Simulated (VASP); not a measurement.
Runs of VASP 6.6.1 on GaAs. The structure is cubic, space group F-43m (No. 216). The conventional cell has a = 5.654 Å, b = 5.654 Å, c = 5.654 Å, α = 90.00°, β = 90.00°, γ = 90.00°. As (site symmetry -43m) is surrounded by 4 Ga at 2.45 Å. Around Ga (site symmetry -43m) lie 4 As at 2.45 Å. 

```tsv
task	level	potentials or basis	cell	k mesh	cutoff (eV)	smearing	grid for exact exchange (PRECFOCK)	exchange at q = 0	other keys	mesh quality	gap on the mesh (eV)	pressure (GPa)
Born charges and dielectric tensor	PBEsol	VASP PAW PBE potentials, release 64 (As, Ga_d)	as given	8 × 8 × 8	520	fermi-dirac 0.05 eV	-	-	-	not flagged	0.46	-
relaxation of cell and atoms	RPBE+D4	VASP PAW PBE potentials, release 54 (As, Ga)	relaxed from: volume scaled by 0.96	8 × 8 × 8	580	fermi-dirac 0.05 eV	-	-	-	not flagged	0.74	0.0
density of states	BLYP+D4	VASP PAW PBE potentials, release 64 (As, Ga_h)	as given	8 × 8 × 8	900	gaussian 0.05 eV	-	-	-	not flagged	0.40	(b)
single point	PBE	VASP PAW PBE potentials, release 64 (As, Ga_d)	as given	8 × 8 × 8	520	gaussian 0.03 eV	-	-	-	not flagged	0.52	(a)
band structure	vdW-DF2	VASP PAW PBE potentials, release 64 (As_GW, Ga_d_GW)	as given	8 × 8 × 8	600	gaussian 0.05 eV	-	-	EDIFF = 1e-08; PREC = High	not flagged	0.18	-
density of states	r2SCAN0+rVV10	VASP PAW PBE potentials, release 64 (As, Ga_d)	atoms moved at random, drawn with an rms of 0.02 Å	4 × 4 × 4	520	tetrahedron	Fast	truncated	-	coarse	2.31	-1.2
```

Alike in all rows: no spin polarisation.

Problem. Estimate the missing entries.

Solution. (a) 3.5; (b) 1.1.

Caveats: some runs use coarse meshes; the PAW data sets were made with another functional, which shifts forces and pressure a little (some runs); the gap is small at this level, which inflates the dielectric constant (some runs).

A k mesh can miss the band edges, and the runs leave out spin-orbit coupling on As, Ga.

The runs don't all hold the same shells in valence.

Cost: 6 timed runs behind this (inputs of 2 atoms) took 26 s to 14 min of wall time each (median 96 s), on one MPI rank of Intel Xeon Platinum 8375C (Ice Lake) or Intel Xeon Platinum 8488C (Sapphire Rapids). Among them: RPBE+D4 cell relaxation, 26 s; PBE single point, 29 s; vdW-DF2 band structure, 94 s. Launch command of the longest: `mpirun -np 1 vasp_std > vasp.out`. Each time covers all that its run computed. The hosts were shared with other jobs, which can slow a run.
